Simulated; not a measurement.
**CaB2H10N2, one structure, two calculations**

Cell: a computed structure from the Materials Project (it need not be an observed phase), atoms as given.

Space group C2 (No. 5); a = 9.0599, b = 4.4725, c = 6.3537 Å, β = 93.43°.

| site | Wyckoff | site symmetry | x | y | z |
| --- | --- | --- | --- | --- | --- |
| Ca | 2a | 2 | 0.5000 | 0.9359 | 0.0000 |
| B | 4c | 1 | 0.1671 | 0.9685 | 0.2101 |
| H4 | 4c | 1 | 0.3618 | 0.9373 | 0.4177 |
| H6 | 4c | 1 | 0.6552 | 0.2648 | 0.6880 |
| H8 | 4c | 1 | 0.5727 | 0.6215 | 0.2952 |
| H10 | 4c | 1 | 0.3587 | 0.2077 | 0.7442 |
| H12 | 4c | 1 | 0.1446 | 0.9943 | 0.0152 |
| N | 4c | 1 | 0.3294 | 0.0429 | 0.2796 |

One atom of each set is listed; the run and its k-mesh use a cell of 15 atoms with edges of 5.05, 5.05, 6.35 Å.

First run. All values are calculated (DFT, PBE, plane waves and PAW, scalar-relativistic, 420 eV cutoff, Γ-centred 8×8×5 k-points, Fermi–Dirac smearing 0.05 eV), not measured.

```tsv
site	V_zz (10²¹ V/m²)	η
Ca	-5.45	0.13
B	0.26	0.93
H4	3.55	0.10
H6	3.62	0.09
H8	1.59	0.08
H10	1.78	0.14
H12	1.54	0.08
N	-6.94	0.34
```

Second run. The same atoms and settings, except that the functional is r2SCAN and the cutoff is 500 eV.

Question: What does the second run give?

Answer: 

```tsv
site	V_zz	η	change of V_zz
Ca	-5.38	0.12	+0.07
B	-0.25	0.84	–
H4	3.49	0.11	-0.06
H6	3.57	0.10	-0.05
H8	1.58	0.09	-0.01
H10	1.78	0.14	0.00
H12	1.54	0.08	0.00
N	-7.24	0.35	-0.30
```

The largest change of V_zz along a kept axis is on N, from -6.94 to -7.24. In per cent, |V_zz| changes by -1 on Ca, -1 to 0 on H, +4 on N (all sites that start above 0.5). On B the largest principal value lies along another axis in the second run, so the two V_zz can't be compared directly.

For the second run: The largest force is 0.4 eV/Å, so the atoms aren't at the calculated equilibrium and relaxing them would move these values.

Run times: of two timed runs behind this (inputs of 15 atoms), the shorter took 25 s of wall time and the longer 44 s, on one thread of Intel Xeon 6975P-C (Granite Rapids). Launch command: `dft run input.yaml --threads 1 --pin off --max-ram 2560MiB --backend cpu --events-out ev --progress --plain --runs-dir out`. The hosts were shared, and the program was a development build.
